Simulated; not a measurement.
**Bands of ThSb$_{2}$**

```
Th Sb
1.0
     4.35300    0.00000    0.00000
     0.00000    4.35300    0.00000
     0.00000    0.00000    9.17200
Th Sb
2 4
Direct
  0.00000 0.50000 0.27500
  0.50000 0.00000 0.72500
  0.00000 0.00000 0.00000
  0.50000 0.50000 0.00000
  0.00000 0.50000 0.63700
  0.50000 0.00000 0.36300
```

Atoms are numbered in the order listed.

The cell is COD entry 2310577, as deposited and not checked against the literature; nothing was relaxed.

No spin–orbit coupling, which matters for the heavy atoms here.

The calculation used DFT, PBE, all-electron LAPW, scalar-relativistic.

The runs use a Γ-centred 8×8×4 k mesh, Fermi–Dirac smearing of 0.05 eV, basis error target 1 meV/atom, no spin polarisation.

Points in fractions of the reciprocal vectors of this cell: Γ (0, 0, 0), X (0, 0.5, 0), M (0.5, 0.5, 0), Z (0, 0, 0.5), R (0, 0.5, 0.5), A (0.5, 0.5, 0.5). The path joins them by straight lines in the order Γ–X–M–Γ–Z–R–A–Z–X; legs that retrace an earlier one aren't tabulated. Energies are in eV from the Fermi level.

**Question.** Metal or insulator at this level of theory?

**Answer.** No gap opens: metallic or semimetallic.

**Question.** Tabulate bands 74 to 79, counted from the lowest band of the run, along the path.

**Answer.** 
```tsv
k (1/Å)	point	band 74	band 75	band 76	band 77	band 78	band 79
0.00	Γ	-0.21	-0.02	-0.02	0.58	1.49	1.60
0.18		-0.40	-0.39	0.25	0.75	1.21	1.42
0.36		-1.07	-0.82	0.55	0.81	0.99	1.10
0.54		-1.42	-0.92	-0.17	-0.09	0.46	1.49
0.72	X	-1.14	-0.75	-0.75	-0.45	-0.45	1.73
0.90		-1.73	-0.60	-0.60	0.72	0.72	1.77
1.08		-1.49	-0.69	-0.69	1.50	1.50	1.84
1.26		-1.37	-0.80	-0.80	1.53	1.53	2.10
1.44	M	-1.81	-0.55	-0.55	1.64	1.64	2.15
1.70		-1.31	-0.90	-0.64	1.41	1.44	2.07
1.95		-1.42	-0.56	0.09	0.23	1.60	1.72
2.21		-1.27	-0.14	0.56	0.77	0.85	1.32
2.46	Γ	-0.21	-0.02	-0.02	0.58	1.49	1.60
2.55		-0.15	-0.01	-0.01	0.50	1.42	1.56
2.64		-0.01	0.03	0.03	0.16	1.26	1.46
2.72		-0.35	0.06	0.06	0.17	1.07	1.58
2.81	Z	-0.64	0.08	0.08	0.27	0.97	1.65
2.99		-0.49	-0.29	-0.25	0.70	0.89	1.46
3.17		-0.94	-0.92	-0.11	0.80	0.94	0.95
3.35		-1.29	-0.54	-0.39	-0.03	0.58	1.31
3.53	R	-1.17	-0.94	-0.94	0.25	0.25	1.69
3.71		-1.44	-0.62	-0.62	0.80	0.80	1.67
3.89		-1.16	-0.70	-0.70	1.38	1.38	1.81
4.07		-0.97	-0.75	-0.75	1.62	1.62	1.87
4.25	A	-1.02	-0.55	-0.55	1.69	1.69	1.78
4.51		-0.95	-0.82	-0.64	1.56	1.74	1.74
4.76		-1.03	-0.86	-0.64	0.49	1.61	1.78
5.02		-0.90	-0.38	-0.32	0.73	1.04	1.09
5.27	Z	-0.64	0.08	0.08	0.27	0.97	1.65
5.47		-0.56	-0.31	-0.05	0.61	0.96	1.46
5.67		-1.13	-0.99	0.23	0.87	0.94	0.99
5.87		-1.37	-0.94	-0.18	-0.15	0.54	1.46
6.07	X	-1.14	-0.75	-0.75	-0.45	-0.45	1.73
```

The run behind this (6 atoms in its input) took 3 min of wall time on 2 threads (processor not recorded). The program was a development build.
